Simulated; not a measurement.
The system is Ga2Pt.

```
CELL_PARAMETERS angstrom
0.00000 2.95550 2.95550
2.95550 0.00000 2.95550
2.95550 2.95550 0.00000
ATOMIC_POSITIONS crystal
Pt 0.00000 0.00000 0.00000
Ga 0.75000 0.75000 0.75000
Ga 0.25000 0.25000 0.25000
```

* Program: an electronic-structure code
* Task: single point
* Functional: PBE
* Potentials or basis: built-in PAW
* Cutoff: 420 eV (not typed: the program's choice for these potentials)
* k mesh: 8 × 8 × 8
* Occupations: fermi-dirac, width 0.05 eV
* Spin: no spin polarisation

On this cell: pressure 6.3 GPa; largest force zero by symmetry; band gap on the k mesh none (metal or under the smearing width).

The same run follows on a disturbed copy (atoms moved at random, drawn with an rms of 0.05 Å):

```
CELL_PARAMETERS angstrom
0.00000 2.95550 2.95550
2.95550 0.00000 2.95550
2.95550 2.95550 0.00000
ATOMIC_POSITIONS crystal
Pt 0.99019 0.99959 0.99898
Ga 0.76199 0.74453 0.74432
Ga 0.24677 0.23978 0.25491
```

Task: What changes?

Result: The energy (extrapolated to zero smearing) moves by +6.1 meV/atom; pressure 6.5 GPa; largest force 0.423 eV/Å; band gap on the k mesh none (metal or under the smearing width).

Forces in eV/Å, atoms in the order of the input:
```
Pt  -0.127  0.369  0.163
Ga   0.108 -0.223 -0.296
Ga   0.019 -0.146  0.134
```

Stress tensor (GPa, compression positive):
```
 6.57  1.67  0.36
 1.67  6.48 -0.40
 0.36 -0.40  6.59
```

Of two timed runs behind this (PBE single point; inputs of 3 atoms), the shorter needed 1.2 s of wall time and the longer 20 s, on 2 threads of Arm Neoverse V1. Launch command: `dft run input.yaml --threads 2 --pin off --max-ram 5120MiB --backend cpu --events-out ev --progress --plain --runs-dir out`. The hosts were shared, and the program was a development build.
